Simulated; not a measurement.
An input for the program (ScSi2):

input.yaml

```yaml
crystal:
  lattice:
    - [3.66, 0.0, 0.0]
    - [-1.83, 3.1696529779, 0.0]
    - [0.0, 0.0, 3.87]
  atoms:
    - { symbol: Sc, position: [-0.016192, 0.000581, -0.015239] }
    - { symbol: Si, position: [0.672968, 0.330545, 0.532384] }
    - { symbol: Si, position: [0.335555, 0.673959, 0.49348] }
hamiltonian:
  xc: pbesol
  pseudopotentials: { kind: paw, level: accurate }
  dispersion: vv10
kpoints:
  mp_grid: { grid: [7, 7, 5] }
scf:
  occupations: { method: fixed }
output:
  forces: true
  stress: true
  eigenvalues: true
  xc_energy_on_converged_density: [lda, pbe, rpbe, revpbe, blyp, r2scan]
```

Potentials or basis: built-in PAW accurate.

Launch:

```bash
$ dft run input.yaml --threads 2 --pin off --max-ram 5120MiB --backend cpu --events-out ev --progress --plain --runs-dir out
```

**Question.** How does this run end?

**Answer.** The run stopped without a result. It printed:

Output:

```text
Error: YAML parse error: error: line 13 column 15: hamiltonian.dispersion: `vv10` is not `none`, `rvv10`, `d3bj`, `d3bjatm`, `d4` or a map `{method: …, s8: …, a1: …, a2_bohr: …}` (numbers without units, a2 in bohr) or `{method: …, functional: …}`
  --> <input>:13:15
   |
11 |   xc: pbesol
12 |   pseudopotentials: { kind: paw, level: accurate }
13 |   dispersion: vv10
   |               ^ hamiltonian.dispersion: `vv10` is not `none`, `rvv10`, `d3bj`, `d3bjatm`, `d4` or a map `{method: …, s8: …, a1: …, a2_bohr: …}` (numbers without units, a2 in bohr) or `{method: …, functional: …}`
14 | kpoints:
15 |   mp_grid: { grid: [7, 7, 5] }
   |
```

Time and hardware: the run behind this (3 atoms in its input) lasted 0.02 s of wall time on 2 threads of Arm Neoverse V2. The host was shared, so the time is rough. The program was a development build.
